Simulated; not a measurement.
input.yaml for TlSbS$_{2}$

```yaml
crystal:
  lattice:
    - [4.122701, 0.0, 0.0]
    - [0.0, 4.122701, 0.0]
    - [0.0, 0.0, 5.826779]
  atoms:
    - { symbol: Tl, position: [0.0, 0.0, 0.0] }
    - { symbol: Sb, position: [0.5, 0.5, 0.5] }
    - { symbol: S, position: [0.0, 0.0, 0.5] }
    - { symbol: S, position: [0.5, 0.5, 0.0] }
basis:
  ecutwfc: 420
  ecutrho_ratio: 3
  xc_grid: 1
kpoints:
  mp_grid: { grid: [2, 2, 2] }
hamiltonian:
  xc: pbesol
scf:
  occupations: { method: fermi_dirac, width: 0.031 }
output:
  forces: true
  stress: true
  eigenvalues: true
```

Command:

```bash
dft run input.yaml --threads 1 --pin off --max-ram 1331MiB --backend cpu --events-out ev --progress --plain --runs-dir out
```

Output, shortened (HF is the Harris–Foulkes energy, dr2 the density residual in eV):

```text
Warning: basis.ecutrho_ratio = 3 (ecutrho = 1260 eV) is below the records' recommended 1680 eV
Pseudopotential: Tl, paw, valence charge 13, recommended cutoff 420 eV (normal)
Pseudopotential: Sb, paw, valence charge 15, recommended cutoff 420 eV (normal)
Pseudopotential: S, paw, valence charge 6, recommended cutoff 420 eV (normal)
Crystal: 4 atoms, lattice volume = 99.036 Å³
Basis set: ecut = 420 eV, 1923 PW (Γ)
Bands: 24, of which v1, the nominal top of the filled ones, is band 20 counted from 1 (19 counted from 0)
Symmetry: 16 space group operations
Space group: P4/mmm (ITA 123), of the structure as read, at distance tolerance 4.6e-5 Å
k-points: 6 of 8
PAW frozen core: Tl, regenerated for the run's functional, and the local potential with it (the file was generated under x = pbe(κ = 0.804, μ = 0.2195), c = pbe(β = 0.0667))
PAW frozen core: Sb, regenerated for the run's functional, and the local potential with it (the file was generated under x = pbe(κ = 0.804, μ = 0.2195), c = pbe(β = 0.0667))
PAW frozen core: S, regenerated for the run's functional, and the local potential with it (the file was generated under x = pbe(κ = 0.804, μ = 0.2195), c = pbe(β = 0.0667))
Initial density: superposition of atomic densities, corrected by the library's trained network
SCF iter   1: HF=-19473.678911 eV  Δρ=1.39e-2  dr2=7.59e-1
SCF iter   2: HF=-19473.511013 eV  Δρ=7.09e-3  dr2=1.35e-1
SCF iter   3: HF=-19473.477618 eV  Δρ=3.48e-3  dr2=2.08e-2
SCF iter   4: HF=-19473.475397 eV  Δρ=1.43e-3  dr2=3.90e-3
SCF iter   5: HF=-19473.474827 eV  Δρ=6.56e-4  dr2=7.66e-4
SCF iter   6: HF=-19473.474715 eV  Δρ=1.16e-4  dr2=2.18e-5
SCF iter   7: HF=-19473.474724 eV  Δρ=4.11e-5  dr2=3.51e-6
SCF iter   8: F=-19473.474724 eV  HF=-19473.474724 eV  Δρ=5.56e-6  dr2=4.21e-8
SCF 1 converged in 8 iterations: F = -19473.474724 eV  dr2 = 4.21e-8
SCF converged after 8 iterations
Free energy (F): -19473.474724 eV
E sigma→0 (E₀):  -19473.463669 eV
Entropy (-TS):   -0.022110 eV (-5.528 meV/atom)
Fermi energy:    7.996668 eV
--- Forces (eV/Å), atoms counted from 1 ---
  atom   1  Tl     0.00000000     0.00000000     0.00000000
  atom   2  Sb    -0.00000000     0.00000000     0.00000000
  atom   3  S      0.00000000     0.00000000     0.00000000
  atom   4  S     -0.00000000    -0.00000000     0.00000000
--- Stress (GPa, compression-positive) ---
       -1.424179       0.000000       0.000000
        0.000000      -1.424179       0.000000
        0.000000       0.000000      -5.067880
  P = ⅓ Tr σ = -2.6387 GPa (-26.387 kbar)
```

These settings were drawn at random to show what each does; none of the numbers is a converged property of the crystal.

Wall times with 4 atoms in the input: PBE single point, 3.1 s; PBEsol single point, 5.8 s. They ran on one thread (processor not recorded). The times give a sense of scale, and aren't a controlled comparison. The program was a development build.
